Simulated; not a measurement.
**LaGe₁₂Pt₄, one structure, two calculations**

Cell: a Materials Project structure (computed, not necessarily an observed phase).

Space group Im-3 (No. 204); a = 8.6585 Å.

```
site  Wyckoff  site symmetry       x       y       z
  La       2a           m-3.  0.0000  0.0000  0.0000
  Ge      24g            m..  0.3491  0.5000  0.8554
  Pt       8c           .-3.  0.2500  0.2500  0.7500
```

One atom of each set is listed; the run and its k-mesh use a cell of 17 atoms with edges of 7.50, 7.50, 7.50 Å.

First run. All values are calculated (DFT, PBE, plane waves and PAW, scalar-relativistic, 420 eV cutoff, Γ-centred 5×5×5 k-points, Fermi–Dirac smearing 0.05 eV), not measured.

```tsv
site	V_zz (10²¹ V/m²)	η
Ge	5.79	0.05
Pt	6.16	0.00
```

Second run. The same atoms and settings, except that the functional is r2SCAN, the cutoff is 500 eV and the mesh is 6×6×6.

(1) What does the second run give?

Answers

(1) 

| site | V_zz | η | change of V_zz |
| --- | --- | --- | --- |
| Ge | 6.08 | 0.11 | +0.29 |
| Pt | 6.54 | 0.00 | +0.38 |

The largest change of V_zz is on Pt, from 6.16 to 6.54. The whole tensor moves most on Ge, by 0.69 along its most changed direction. In per cent, |V_zz| changes by +5 on Ge, +6 on Pt (all sites that start above 2). Sites without a gradient aren't listed.

Spin–orbit coupling is left out, which by the program's warning shifts gradients at and beside heavy atoms such as Pt by some per cent, and by up to a factor of two.
For the second run: With these PAW files V_zz is typically within 2 to 3 % of all-electron values, but misses above 10 % occur on Pt.

Cost: of two timed runs behind this (inputs of 17 atoms), the shorter took 72 s of wall time and the longer 3.4 min, on one thread of Arm Neoverse V1. Launch command: `dft run input.yaml --threads 1 --pin off --max-ram 2560MiB --backend cpu --events-out ev --progress --plain --runs-dir out`. The hosts were shared, so the times are rough. The program was a development build.
